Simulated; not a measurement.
**Na3Bi under strains and displacements**

Method: DFT PBE, scalar-relativistic, plane waves, PAW.

Cutoff 420 eV; k points 10×10×10 on the computed 4-atom cell (Γ-centred); Gaussian smearing, width 0.10 eV; no spin polarisation.

Reference cell:

```yaml
crystal:
  lattice:
    - [0.00000, 3.79526, 3.79526]
    - [3.79526, 0.00000, 3.79526]
    - [3.79526, 3.79526, 0.00000]
  atoms:
    - { symbol: Na, position: [0.25000, 0.25000, 0.25000] }
    - { symbol: Na, position: [0.75000, 0.75000, 0.75000] }
    - { symbol: Na, position: [0.50000, 0.50000, 0.50000] }
    - { symbol: Bi, position: [0.00000, 0.00000, 0.00000] }
```

Each variant moves atoms of this cell by the vectors given, if any (Å), and then applies a symmetric strain (tensor components, Cartesian axes). The reference cell isn't relaxed at this level. Energies are per atom at zero smearing, counted from the lowest variant. Pressure is positive in compression.

1. strain (xx yy zz yz xz xy, %) -2.60 -2.60 -2.60 0.00 0.00 0.00
2. strain (xx yy zz yz xz xy, %) -0.40 -0.40 -0.40 0.00 0.00 0.00
3. strain (xx yy zz yz xz xy, %) 2.46 2.46 2.46 0.00 0.00 0.00
4. strain (xx yy zz yz xz xy, %) -2.66 -2.66 -2.66 0.00 0.00 0.00

```
variant  ΔE (meV/atom) P (GPa) largest force (eV/Å) gap on mesh (eV) space group
      1           25.0     2.94                  0.00                 0        Fm-3m
      2            3.2     1.13                  0.00                 0        Fm-3m
      3            0.0    -0.57                  0.00                 0        Fm-3m
      4              ?        ?                     ?                 ?            ?
```

Problem. Give the withheld rows.

Solution.
```csv
variant,ΔE (meV/atom),P (GPa),largest force (eV/Å),gap on mesh (eV),space group
4,25.8,3.00,0.00,0,Fm-3m
```

Spin-orbit coupling is left out, which matters for the bands of heavy elements.

Time and hardware: 4 timed runs behind this (PBE single point; inputs of 4 atoms) needed 6.8 to 9.6 s of wall time each, on one thread (processor not recorded). Launch command: `dft run input.yaml --threads 1 --pin off --max-ram 1331MiB --backend cpu --events-out ev --progress --plain --runs-dir out`. The program was a development build.
